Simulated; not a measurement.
CH3CHO on the (111) surface of Si, space group Fd-3m (No. 227) (top face towards +c; held atoms: 1, 2, 3, 4, 5, 6, 7, 8, 9, 10, 11, 12), one molecule per 50.9 Å². Starting structure (upright, lowest atom O over a top Si site; the molecule's atoms stand last):

```
Si C O H
1.0
     7.66719    0.00000    0.00000
    -3.83359    6.63998    0.00000
     0.00000    0.00000   27.62816
Si C O H
24 2 1 4
Direct
  0.66667 0.33333 0.28956
  0.66667 0.83333 0.28956
  0.16667 0.33333 0.28956
  0.16667 0.83333 0.28956
  0.50000 0.50000 0.31788
  0.50000 0.00000 0.31788
  0.00000 0.50000 0.31788
  0.00000 0.00000 0.31788
  0.00000 0.50000 0.40285
  0.00000 0.00000 0.40285
  0.50000 0.50000 0.40285
  0.50000 0.00000 0.40285
  0.83333 0.66667 0.43031
  0.83333 0.16667 0.43031
  0.33333 0.66667 0.43031
  0.33333 0.16667 0.43031
  0.33333 0.66667 0.51771
  0.33333 0.16667 0.51771
  0.83333 0.66667 0.51771
  0.83333 0.16667 0.51771
  0.16667 0.83333 0.54244
  0.16667 0.33333 0.54244
  0.66667 0.83333 0.54244
  0.66667 0.33333 0.54244
  0.25759 0.97397 0.70304
  0.26484 0.98518 0.64907
  0.16667 0.83333 0.62496
  0.35590 0.12604 0.71854
  0.31100 0.87121 0.71565
  0.10074 0.91674 0.71565
  0.35746 0.12845 0.63109
```

Theory: DFT PBE+D3(BJ), scalar-relativistic, plane waves, PAW. Cutoff 420 eV; k points 3×3×1 on the computed 31-atom cell (Γ-centred); Gaussian smearing, width 0.05 eV; no spin polarisation. The cell repeats along c with a dipole correction in the vacuum.

E_ads is per molecule, from the clean relaxed slab and the free relaxed molecule; negative means bound; no zero-point or thermal terms, forces under 0.04 eV/Å, and the free molecule is spin-polarised where open-shell. Heights count from the highest slab atom.

Question: What does it relax to?

Answer: E_ads = -2.25 eV; the molecule stays whole. Final structure after 33 steps:

```
CELL_PARAMETERS angstrom
7.66719 0.00000 0.00000
-3.83359 6.63998 0.00000
0.00000 0.00000 27.62816
ATOMIC_POSITIONS crystal
Si 0.66667 0.33333 0.28956
Si 0.66667 0.83333 0.28956
Si 0.16667 0.33333 0.28956
Si 0.16667 0.83333 0.28956
Si 0.50000 0.50000 0.31788
Si 0.50000 0.00000 0.31788
Si 0.00000 0.50000 0.31788
Si 0.00000 0.00000 0.31788
Si 0.00000 0.50000 0.40285
Si 0.00000 0.00000 0.40285
Si 0.50000 0.50000 0.40285
Si 0.50000 0.00000 0.40285
Si 0.83414 0.66713 0.43783
Si 0.83497 0.16819 0.42980
Si 0.33159 0.66437 0.42956
Si 0.33249 0.16762 0.42550
Si 0.33148 0.64250 0.51486
Si 0.32491 0.17767 0.50859
Si 0.85959 0.64498 0.53046
Si 0.84492 0.16093 0.51534
Si 0.22494 0.86441 0.54380
Si 0.16573 0.32332 0.55162
Si 0.67977 0.81229 0.52598
Si 0.63887 0.28654 0.54475
C 0.65116 0.13209 0.64193
C 0.51024 0.15229 0.60676
O 0.33886 0.95144 0.59805
H 0.77678 0.28173 0.65144
H 0.71507 0.04503 0.62596
H 0.57047 0.05560 0.67515
H 0.45057 0.24355 0.62284
```

Each end is the local minimum that its start leads to.

Spin polarisation was left out, and a magnetic state may lie lower. An atom lies near a switch of its D3 coefficient C6 between reference coordination numbers, so the dispersion energy changes steeply there and can make or shift the minimum.

Wall times, where recorded: PBE+D3(BJ) cell relaxation (2 atoms), 4.2 s; PBE+D3(BJ) single point (3 runs, 7 to 31 atoms), 9.9 to 52 s each; PBE+D3(BJ) relaxation (3 runs, 24 to 31 atoms), 52 s to 34 min each. They ran on 2 threads of various AMD EPYC and Arm Neoverse processors. Launch command of the longest: `dft run input.yaml --threads 2 --pin off --max-ram 6144MiB --backend cpu --events-out ev --progress --plain --runs-dir out`. The times give a sense of scale, and aren't a controlled comparison. The hosts were shared with other jobs. The program was a development build.
